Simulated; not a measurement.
Hf: the effect of target pressure

Hf:

```
Hf
1.0
     3.19670    0.00000    0.00000
    -1.59835    2.76842    0.00000
     0.00000    0.00000    5.05780
Hf
2
Direct
  0.66667 0.33333 0.75000
  0.33333 0.66667 0.25000
```

Alike in all runs:

| Property | Result |
| --- | --- |
| Program | unnamed code |
| Task | relaxation of cell and atoms |
| Functional | PBEsol |
| Potentials or basis | all-electron LAPW, scalar-relativistic |
| Basis error allowed | 0.001 eV/atom |
| k mesh | 10 × 10 × 5 |
| Occupations | fermi-dirac, width 0.05 eV |
| Spin | no spin polarisation |

Each run relaxes the cell or the atoms first.

| target pressure | relaxed volume (Å³/atom) |
| --- | --- |
| 0 GPa | 21.58 |
| 5 GPa | ? |
| 10 GPa | 19.98 |
| 20 GPa | 18.78 |
| 30 GPa | 17.83 |

Task: What does the run with target pressure 5 GPa give?

Result: Relaxed volume 20.71 Å³/atom.

Worked out: In Murnaghan's law V^(-B') rises as a straight line in P. The other rows fit best with B' = 3.1, V0 = 21.58 Å³/atom and B0 = 115 GPa, which gives 20.72 Å³/atom at 5 GPa, against the run's 20.71.

Caveats: the volume moved by over 15 % (some runs).

Run times: 5 timed runs behind this (PBEsol cell relaxation; inputs of 2 atoms) needed 52 to 69 s of wall time each (median 60 s), on one thread of Arm Neoverse V2. The hosts were shared, so the times are rough. The program was a development build.
